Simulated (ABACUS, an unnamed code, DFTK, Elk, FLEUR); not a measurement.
## Li2Se: energy against volume and a worked fit

```
CELL_PARAMETERS angstrom
0.00000 3.00250 3.00250
3.00250 0.00000 3.00250
3.00250 3.00250 0.00000
ATOMIC_POSITIONS crystal
Se 0.00000 0.00000 0.00000
Li 0.75000 0.75000 0.75000
Li 0.25000 0.25000 0.25000
```

The cell was scaled at fixed shape and fractions and run with the unnamed code, all-electron LAPW, scalar-relativistic; PBEsol, k mesh 8 × 8 × 8 on the cell of 3 atoms, fermi-dirac occupations of 0.05 eV, no spin polarisation, no spin-orbit coupling. Energies are those that the program minimises, any entropy of the smearing included.

```csv
V (Å³/atom),energy over the lowest row (meV/atom)
16.9623,1.707
17.3232,0.000
17.6841,0.004
18.0450,1.551
18.4059,?
18.7668,8.725
19.1277,14.106
```

Task: Fit the third-order Birch-Murnaghan form, give V0, B0 and B′, and predict the energy left open.

Result: With y = (V0/V)^(2/3), E = E0 + (9 V0 B0/16) [(y - 1)³ B′ + (y - 1)² (6 - 4y)]. Least squares through the rows shown give V0 = 17.5019 Å³/atom, E0 = -0.201 meV, B0 = 34.96 GPa (1 eV/Å³ = 160.218 GPa) and B′ = 3.75, with a largest miss of 0.001 meV. At V = 18.4059 the form with these constants gives 4.502 meV; the run gave 4.500 meV an atom. Other set-ups at this level, from all their volumes (Å³/atom, GPa): ABACUS, PseudoDojo NC SR 0.4.1 PBEsol standard, plane waves: V0 17.509, B0 35.18; DFTK, PseudoDojo SR PBEsol 0.4.1 standard (PBEsol): V0 17.510, B0 35.18; Elk, all-electron APW+lo, large basis: V0 17.505, B0 35.14; FLEUR, all-electron, FLAPW: V0 17.504, B0 35.2.

Wall time of the runs with 3 atoms in the input, where recorded: PBEsol equation of state in the unnamed code, 13 s on 2 threads. They ran on various Arm Neoverse and Intel Xeon processors. The hosts were shared, and the unnamed code was a development build.
